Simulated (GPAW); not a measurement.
Runs of GPAW 26.7.0 on C. The structure is cubic, space group Fd-3m (No. 227). Conventional cell: a = 3.567 Å, b = 3.567 Å, c = 3.567 Å, α = 90.00°, β = 90.00°, γ = 90.00°. C (site symmetry -43m) is surrounded by 4 C at 1.54 Å. This isn't the form of C at room conditions, which is graphite.

```csv
task,level,potentials or basis,cell,k mesh,cutoff (eV),convergence,supercell,supercell k mesh,displacement,relaxed first,gap on the mesh (eV),pressure (GPa)
gruneisen,r2SCAN+D4,"GPAW PAW data sets (gpaw-data 1.2.1), pw",relaxed,13 × 13 × 13,680,density=1e-06 eigenstates=1e-09,1 × 1 × 1,13 × 13 × 13,0.01,cell,(b),0.0
band structure,LDA,"the program's PAW data sets (release 1.2.1) made for this functional, pw",as given,13 × 13 × 13,800,-,-,-,-,-,4.11,-13.5
relaxation of cell and atoms,LDA,"the program's PAW data sets (release 1.2.1) made for this functional, pw",relaxed,13 × 13 × 13,800,density=1e-05 forces=0.0001,-,-,-,-,4.18,-0.1
band structure,TPSS,"GPAW PAW data sets (gpaw-data 1.2.1), pw",as given,10 × 10 × 10,800,-,-,-,-,-,4.20,(a)
```

Alike in all rows: no spin polarisation; smearing fermi-dirac 0.05 eV.

Problem. Fill in the values left out.

Solution. (a) 0.8; (b) 4.38.

Caveats: the PAW data sets were made with another functional, which shifts forces and pressure a little (some runs); an odd mesh through Γ misses points on the zone boundary, where band edges often lie (some runs); the cutoff is short for stress and forces, so pressures can be off by a GPa or more (some runs); the density grid can change from cell to cell, which puts small steps into energies and stress (some runs); the real-space grid changes only in steps as the cell moves (some runs).

Not every run made on this cell is shown here.

Cost: 4 timed runs behind this (inputs of 2 atoms) took 24 s to 4.1 min of wall time each, on one thread of various AMD EPYC and Arm Neoverse processors. Of these: LDA band structure, 24 s; TPSS band structure, 56 s; LDA cell relaxation, 99 s. The times give a sense of scale, and aren't a controlled comparison. The hosts were shared with other jobs.
